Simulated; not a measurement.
**A single-point run on AlBW**

One self-consistent run on AlBW (a database entry, slightly rescaled), nothing relaxed, to see whether it is a metal or has a gap, how the charge is shared and how far the cell is from equilibrium.

All numbers below are computed with an electronic-structure code (DFT, PBE, no spin polarisation, plane waves, PAW).

### 1 The system as given

Symmetry: Cmcm, No. 63, orthorhombic system. Conventional cell: a = 3.193 Å, b = 13.868 Å, c = 3.093 Å, α = 90.00°, β = 90.00°, γ = 90.00°. W (site symmetry m2m) has 6 B at 2.35 to 2.36 Å and 4 Al at 2.69 Å as nearest neighbours. Around Al (site symmetry m2m) lie 1 B at 2.27 Å. B (site symmetry m2m) is surrounded by 2 B at 1.83 Å and 1 Al at 2.27 Å and 6 W at 2.35 to 2.36 Å.

Its coordinates follow in the input file.

The run starts from a saved solution of this cell (checkpoint.read), perhaps found on another mesh.

### 2 Self-consistent run

Contents of input.yaml:

```yaml
crystal:
  lattice:
    - [3.192783, 0.0, 0.0]
    - [1.596392, -6.933803, 0.0]
    - [0.0, 0.0, -3.093458]
  atoms:
    - { symbol: W, position: [0.91002, 0.17996, 0.75] }
    - { symbol: W, position: [0.08998, 0.82004, 0.25] }
    - { symbol: Al, position: [0.30058, 0.39884, 0.25] }
    - { symbol: Al, position: [0.69942, 0.60116, 0.75] }
    - { symbol: B, position: [0.4645, 0.071, 0.25] }
    - { symbol: B, position: [0.5355, 0.929, 0.75] }
  symmetry: { tolerance: 0.0003 }
kpoints:
  mp_grid: { grid: [8, 8, 8], shift: [0, 0, 0] }
  band_path:
    path:
      - [0.0, 0.0, 0.0]
      - [0.0, -0.5, 0.0]
      - [0.47349634, -0.26325183, 0.0]
      - [0.52650366, 0.26325183, 0.0]
      - [0.0, 0.0, 0.0]
      - [0.0, 0.0, -0.5]
      - [0.52650366, 0.26325183, -0.5]
      - [0.47349634, -0.26325183, -0.5]
      - [0.0, -0.5, -0.5]
      - [0.0, -0.5, 0.0]
      - [0.0, 0.0, 0.0]
    npoints: 6
magnetization:
  spin_polarized: false
scf:
  occupations: { method: fermi_dirac }
  lower_state_search: "off"
  max_iter: 200
hamiltonian:
  pseudopotentials: { kind: paw }
  xc: pbe
basis:
  ecutwfc: 420
  fft_grid_basis: typed
output:
  forces: true
  stress: true
  eigenvalues: true
  bader: true
  populations: true
  elf: true
  write_potential: true
  volumetric_format: npy
  dos:
    e_range: [-12, 8]
    de: 0.05
    projected: { site_lists: { Al: [Al], B: [B], W: [W] } }
checkpoint:
  read: saved_state
```

Log:

```text
Warning: checkpoint.read: basis.xc_grid differs: saved 1, current 2 (points along each axis for each point of the dense box; where the key is left out runs that use forces, runs that use the stress, dielectric runs by a finite field, finite-displacement phonons, runs of phonons.displacement_patterns under a GGA or a meta-GGA, phonons by method: dfpt, dielectric runs by the response, runs on support functions, runs on PAW files under a meta-GGA or a hybrid on one, runs at kind: all_electron or under a hybrid on a GGA, runs under a text's formulas of a gradient, and runs on PAW files that evaluate rPW86 or Becke's exchange or LYP's correlation can take a finer level, which can go by the root key accuracy; a number is taken as typed: the saved number, typed, holds this deck to the state's level, where the deck is accepted there); the SCF iterates at this deck's level from the saved density; a trajectory continued from that state goes on on another energy surface; basis.xc_grid: 1, typed and accepted, keeps it on the saved one
Warning: RAYON_NUM_THREADS=1 ignored (pool sized by the plan → 1); use --threads N
Engine: dft, x86_64-unknown-linux-gnu
Pseudopotentials: kind: paw
Pseudopotential: W, paw, valence charge 14, recommended cutoff 420 eV (normal), W.paw
Pseudopotential: Al, paw, valence charge 3, recommended cutoff 420 eV (normal), Al.paw
Pseudopotential: B, paw, valence charge 3, recommended cutoff 420 eV (normal), B.paw
Functional definition: PBE
  parameter kappa = 0.804
  parameter beta = 0.06672455060314922
  exchange = pbe_x(kappa = kappa, mu = beta*pi^2/3)
  correlation = pbe_c(beta = beta)
Crystal: 6 atoms, lattice volume = 68.483 Å³
Basis set: ecut = 420 eV, 1325 PW (Γ), exchange–correlation on 48×96×48 points (8 copies of the dense FFT grid, shifted against one another)
Bands: 26, of which v1, the nominal top of the filled ones, is band 20 counted from 1 (19 counted from 0)
Symmetry: 8 space group operations
Space group: Cmcm (ITA 63), of the structure as read, at distance tolerance 1.2e-3 Å
k-points: 105 of 512
Non-local potential: W, projectors of the file, l = 0: 3, l = 1: 2, l = 2: 2, l = 3: 1
Non-local potential: Al, projectors of the file, l = 0: 2, l = 1: 2, l = 2: 1
Non-local potential: B, projectors of the file, l = 0: 2, l = 1: 2, l = 2: 1
PAW form: soft (Blöchl's): semilocal exchange-correlation on the pseudo side does not see the compensation charge
PAW one-centre angular grid: W, 590 points (default); XC on 64 Gauss nodes
PAW one-centre angular grid: Al, 110 points (default); XC on 64 Gauss nodes
PAW one-centre angular grid: B, 110 points (default); XC on 64 Gauss nodes
Initial density: read from a saved state, or passed on in memory by an earlier SCF of this step, an earlier step, the calling program or the single point that the run made first
Initial wavefunctions: pseudopotential atomic-orbital guess
Functional: x = pbe(κ = 0.804, μ = 0.2195149727645171), c = pbe(β = 0.06672455060314922)
iter 1 solved again at ethr=5.84e-7 eV; its pass at ethr=3.10e-3 eV (dr2=2.34e-4 eV) is discarded
SCF iter   1: F=—  HF=-22158.256270 eV  |F-HF|=—  |Δ(HF+E_count)|=         —  Δρ=8.08e-4  dr2=2.13e-4  ethr=5.84e-7  ⟨swp⟩=2.5  Hψ=19411  notcnv=0
preconditioner: auto → Kerker (q_TF=auto, 2.494 Å⁻¹)  [metal: Δε(μ)=0.048 eV  Ē_g=7.689 eV  σ=0.100 eV  W_gap=0.12  n_scr=18 (ndim 8)  ℏωp=22.0 eV  f_vac=0.000  D(μ)=1.17/eV (n_scr^D=2)]
SCF iter   2: F=—  HF=-22158.256383 eV  |F-HF|=—  |Δ(HF+E_count)|=   1.13e-4  Δρ=4.49e-4  dr2=7.90e-5  ethr=5.31e-7  ⟨swp⟩=1.0  Hψ=2730  notcnv=0
SCF iter   3: F=—  HF=-22158.256365 eV  |F-HF|=—  |Δ(HF+E_count)|=   1.80e-5  Δρ=4.46e-5  dr2=9.76e-7  ethr=1.98e-7  ⟨swp⟩=2.3  Hψ=3934  notcnv=0
iter 4 did not close the SCF: its close was put off for the readings that it lacked (scf_convergence_deferred on its scf_iter line)
SCF iter   4: F=-22158.256365 eV  HF=-22158.256365 eV  |F-HF|=4.74e-9  |Δ(HF+E_count)|=   2.12e-7  Δρ=6.08e-6  dr2=1.62e-8  ethr=2.44e-9  ⟨swp⟩=2.0  Hψ=3978  notcnv=0
iter 5 did not close the SCF: its close was put off for the readings that it lacked (scf_convergence_deferred on its scf_iter line)
SCF iter   5: F=-22158.256365 eV  HF=-22158.256365 eV  |F-HF|=1.31e-10  |Δ(HF+E_count)|=   1.79e-9  Δρ=1.02e-6  dr2=5.33e-10  ethr=4.04e-11  ⟨swp⟩=2.8  Hψ=4647  notcnv=0
SCF iter   6: F=-22158.256365 eV  HF=-22158.256365 eV  |F-HF|=1.46e-11  |Δ(HF+E_count)|=  2.18e-11  Δρ=1.84e-7  dr2=2.82e-11  ethr=1.33e-12  ⟨swp⟩=4.5  Hψ=13667  notcnv=0
SCF 1 converged in 6 iterations: F = -22158.256365 eV  dr2 = 2.82e-11
NSCF: frozen V_eff on 61 k-points
SCF converged after 6 iterations
Free energy (F): -22158.256365 eV
Harris-Foulkes:  -22158.256365 eV  (|F-HF|=1.46e-11)
Internal energy: -22158.217051 eV  (E = F + TS)
E sigma→0 (E₀):  -22158.236708 eV
Entropy (-TS):   -0.039314 eV (-6.552 meV/atom)
Fermi energy:    17.094423 eV
--- Per-component energies (eV) ---
  E_band       = -204.107353
  E_kinetic    = 1059.222000
  E_local      = -2410.010742  (includes V_loc(G=0)·N_el)
  E_nonlocal   = 43.964285
  E_hartree    = 993.839244
  E_xc         = -683.955523
  E_vxc        = -620.216275  (∫ρ·V_xc dr)
  E_paw        = -18218.475580  (= ΣΔE_a)
  E_vpaw       = -264.745127  (= ΣTr[D̂ρ^β])
  E_aug_tail   = -0.000120  (compensation charges beyond the density's cutoff)
  E_ewald      = -2942.800617
  E_smearing   = -0.039314  (= −TS)
  E_closure    = 0.000000  (closes the sum)
  Σ components = -22158.256365   (vs F -22158.256365, Δ=0.00e0)
--- Forces (eV/Å), atoms counted from 1 ---
  atom   1  W      0.00000001    -0.18898088    -0.00000000
  atom   2  W     -0.00000001     0.18898088     0.00000000
  atom   3  Al     0.00000001    -0.25099517    -0.00000000
  atom   4  Al    -0.00000001     0.25099517     0.00000000
  atom   5  B     -0.00000001     0.30403642    -0.00000000
  atom   6  B      0.00000001    -0.30403642     0.00000000
  max |Σ_I F_I| component: 5.55e-17 eV/Å
--- Stress (GPa, compression-positive) ---
        6.896048      -0.000000       0.000000
       -0.000000       7.253567      -0.000000
        0.000000      -0.000000       6.436495
  P = ⅓ Tr σ = 6.8620 GPa (68.620 kbar)
--- Band table (eV; the first three rows and the last of 105) ---
  k-point 0: bands = ["-57.1564", "-57.1302", "-21.6199", "-21.4883", "-21.4270", "-21.3989", "-21.2945", "-21.2536", "3.1650", "6.8324", "7.2150", "12.1569", "12.4220", "12.4572", "12.5163", "12.9210", "13.9956", "16.4518", "17.1702", "17.4438", "18.1308", "18.2436", "19.1109", "19.4602", "20.3747", "20.5028"]
  k-point 1: bands = ["-57.1535", "-57.1294", "-21.6112", "-21.4812", "-21.4536", "-21.4244", "-21.3352", "-21.2500", "3.4125", "7.1416", "7.3921", "11.0571", "12.3057", "12.4397", "13.0497", "13.4643", "14.0671", "15.7643", "16.6567", "17.1991", "17.2217", "17.7456", "19.5934", "20.2743", "20.3510", "20.9390"]
  k-point 2: bands = ["-57.1462", "-57.1277", "-21.6113", "-21.5692", "-21.4628", "-21.4193", "-21.4062", "-21.2610", "4.1116", "7.9193", "7.9814", "9.5216", "12.4520", "12.6031", "12.9705", "13.1768", "14.2789", "14.3880", "16.5616", "16.5955", "17.0656", "17.3038", "19.3345", "19.9070", "20.1903", "20.3857"]
  k-point 104: bands = ["-57.1221", "-57.1221", "-21.6778", "-21.6778", "-21.6585", "-21.6585", "-21.3231", "-21.3231", "6.7456", "6.7456", "10.5929", "10.5929", "11.1933", "11.1933", "12.5128", "12.5128", "14.6271", "14.6271", "15.0338", "15.0338", "19.4315", "19.4315", "19.7204", "19.7204", "20.0944", "20.0944"]
--- Löwdin populations: 6 sites ---
  site symbol       q [e]
     0      W     13.5049
     1      W     13.5049
     2     Al      2.9309
     3     Al      2.9309
     4      B      3.4600
     5      B      3.4600
  spilling = 0.005213 (of n_electrons = 40.000000)
--- Bader charges: 6 sites ---
  site symbol  charge [e]  shift [e]
     0      W     -0.4229     0.0007
     1      W     -0.4228     0.0007
     2     Al      1.3562     0.0009
     3     Al      1.3563     0.0009
     4      B     -0.9334     0.0002
     5      B     -0.9334     0.0002
  estimated error of the sums over rays = 7.9e-4 e
```

Wall time 78 s (1 thread of an x86-64 CPU, shared host); peak memory 0.61 GiB.

### 3 Forces and stress

Sizes of the largest forces and where they point against the nearest neighbour:

| atom | force (eV/Å) | nearest | distance (Å) | direction |
| --- | --- | --- | --- | --- |
| B5 | 0.304 | B6 | 1.83 | (others are as near) |
| B6 | 0.304 | B5 | 1.83 | (others are as near) |
| Al3 | 0.251 | B5 | 2.27 | away from it |
| Al4 | 0.251 | B6 | 2.27 | away from it |
| W2 | 0.189 | B6 | 2.35 | (others are as near) |
| W1 | 0.189 | B5 | 2.35 | (others are as near) |

Diagonalising the stress gives 6.44, 6.90, 7.25 GPa, so P = 6.86 GPa (positive in compression).

### 4 The band path (bands.tsv)

bands.tsv at the labelled points (eV, zero at the Fermi level):

| point | band 19 | band 20 | band 21 | band 22 | band 23 | band 24 |
| --- | --- | --- | --- | --- | --- | --- |
| Γ | 0.08 | 0.35 | 1.04 | 1.15 | 2.02 | 2.37 |
| Y | 0.33 | 0.36 | 0.66 | 0.67 | 1.06 | 2.73 |
| C0 | -1.80 | -1.16 | 1.10 | 1.41 | 1.82 | 1.98 |
| Σ0 | -1.80 | -1.16 | 1.10 | 1.41 | 1.82 | 1.98 |
| Γ | 0.08 | 0.35 | 1.04 | 1.15 | 2.02 | 2.37 |
| Z | -0.09 | -0.09 | 0.38 | 0.38 | 2.58 | 2.58 |
| A0 | -2.11 | -2.11 | 2.52 | 2.52 | 2.55 | 2.55 |
| E0 | -2.11 | -2.11 | 2.52 | 2.52 | 2.55 | 2.55 |
| T | -0.26 | -0.26 | 0.18 | 0.18 | 2.19 | 2.19 |
| Y | 0.33 | 0.36 | 0.66 | 0.67 | 1.06 | 2.73 |
| Γ | 0.08 | 0.35 | 1.04 | 1.15 | 2.02 | 2.37 |

The same bands between the corners:

```
distance (1/Å)  band 21  band 22
          0.00     1.04     1.15
          0.15     1.04     1.05
          0.30     0.83     1.05
          0.45     0.66     0.67
          0.76    -0.17     0.66
          1.07     0.06     1.03
          1.38     1.10     1.41
          1.54     1.09     1.44
          1.69     1.09     1.44
          1.85     1.10     1.41
          2.20     0.99     1.37
          2.54     1.23     1.28
          2.89     1.04     1.15
          3.22     0.12     0.40
          3.56     0.27     0.34
          3.90     0.38     0.38
          4.25     2.08     2.08
          4.59     1.15     1.15
          4.94     2.52     2.52
          5.09     2.38     2.38
          5.25     2.38     2.38
          5.40     2.52     2.52
          5.71     2.27     2.27
          6.02     1.22     1.22
          6.33     0.18     0.18
          6.67     0.43     0.70
          7.01    -0.01     0.59
          7.35     0.66     0.67
          7.50     0.83     1.05
          7.65     1.04     1.05
          7.80     1.04     1.15
```

### 5 Total and projected density of states

States per cell by energy window, from dos.tsv and pdos.tsv (tetrahedra; eV from the Fermi level):

| from | to | total | Al s | Al p | B p | W d |
| --- | --- | --- | --- | --- | --- | --- |
| -8.0 | -7.0 | 1.63 | 0.23 | 0.30 | 0.47 | 0.41 |
| -7.0 | -6.0 | 2.07 | 0.19 | 0.26 | 0.81 | 0.63 |
| -6.0 | -5.0 | 2.59 | 0.11 | 0.41 | 0.93 | 0.98 |
| -5.0 | -4.0 | 3.58 | 0.05 | 0.77 | 1.00 | 1.62 |
| -4.0 | -3.0 | 2.06 | 0.03 | 0.44 | 0.26 | 1.25 |
| -3.0 | -2.0 | 2.96 | 0.12 | 0.66 | 0.29 | 1.72 |
| -2.0 | -1.0 | 3.00 | 0.17 | 0.51 | 0.19 | 2.01 |
| -1.0 | 0.0 | 1.11 | 0.03 | 0.14 | 0.09 | 0.82 |
| 0.0 | 1.0 | 1.45 | 0.05 | 0.18 | 0.16 | 0.99 |
| 1.0 | 2.0 | 3.00 | 0.19 | 0.32 | 0.35 | 1.85 |

The bands computed are complete only to about 3.0 eV above the Fermi level.

### 6 How the electrons are shared

By element, from the tables in the log (a charge is positive for electrons lost): Löwdin charges also hold the electrons that the projection spills.

| element | atoms | Bader charge (e) | Bader volume (Å³) | Löwdin charge (e) |
| --- | --- | --- | --- | --- |
| W | 2 | -0.42 | 17.8 | +0.50 |
| Al | 2 | +1.36 | 7.9 | +0.07 |
| B | 2 | -0.93 | 8.5 | -0.46 |

Löwdin charges rest on a small set of atomic orbitals that misses 0.5 % of the electrons, so they need not add up to the cell's charge and can differ from Bader's even in sign.

### 7 Real-space fields

Maps in the plane spanned by a and b at height 0.750 along c (axes of the input's cell), one cell: a runs left to right (10 points from zero), b bottom to top (22 points), 77° apart. Near the nuclei they are pseudo-fields.

Valence density. Ten steps from '0' (0.06 e/Å³) to '9' (5.39 e/Å³), finer at the low end (step k begins (100^(k/10) - 1)/99 of the way up):
```
3345545543
3344544543
3334555544
3333444443
3333344433
3333333333
3333321123
3223320002
2222220001
2222221002
3222233223
3222233333
3322233333
3332233333
4333334555
7533334788
9743335899
9953335899
9964334799
9754444578
6544444445
3344555443
```

ELF. Ten even steps from '0' (0.01) to '9' (0.76):
```
4478300685
4478500586
4468854797
5457888886
6556777776
6667765567
7667730026
7666610103
5545510001
4434530001
6433466556
8643579999
8755578888
5666666444
3456653333
7335633688
9723423885
4932422860
7932331695
9733553379
3336776423
2357636753
```

Atoms within 0.2 Å of the plane, in fractions of a and b: W at (0.91, 0.18), Al at (0.70, 0.60), B at (0.54, 0.93).

Scans along the contacts give these minima of the density:

| contact | length (Å) | minimum at (fraction) | density (e/Å³) | ELF |
| --- | --- | --- | --- | --- |
| B5–B6 | 1.833 | none clear | – | – |
| Al3–B5 | 2.273 | none clear | – | – |
| W1–B5 | 2.348 | 0.55 | 0.483 | 0.43 |
| Al3–Al4 | 2.628 | none clear | – | – |

```
fraction  B5–B6  Al3–B5  W1–B5  Al3–Al4
     0.2  0.656  0.0939   5.04    0.109
     0.3  0.751   0.188    2.7    0.202
     0.4  0.708   0.287  0.949    0.242
     0.5  0.675   0.357   0.51    0.241
     0.6  0.708   0.448  0.501    0.242
     0.7  0.751   0.598  0.625    0.202
     0.8  0.656   0.681  0.711    0.109
```

(Smooth valence density in e/Å³ at fractions of each contact.)

### 8 Outcome

| quantity | value |
| --- | --- |
| largest force | 0.304 eV/Å on B |
| pressure | 6.9 GPa |
| formation energy (elements from separate runs) | -0.29 eV/atom |
| character | metal |
| density of states, mean within 0.25 eV of the Fermi level | 0.87 per eV per cell |
| Bader charges | W -0.42, Al +1.36, B -0.93 e |

**Reading.** Bands cross the Fermi level: a metal; within 0.25 eV of the Fermi level the density of states averages 0.87 per eV per cell, mostly W d (70 %) and Al p (14 %). The atoms are not at rest: the largest force, 0.30 eV/Å, acts on B. By Bader's partition Al gives up most (+1.36 e) and B takes most (-0.93 e). Against the elements' reference phases (W bcc, Al fcc, alpha-rhombohedral (B12); separate runs with the same functional) the formation energy is -0.29 eV per atom, so it is bound against them, though other compounds may compete.
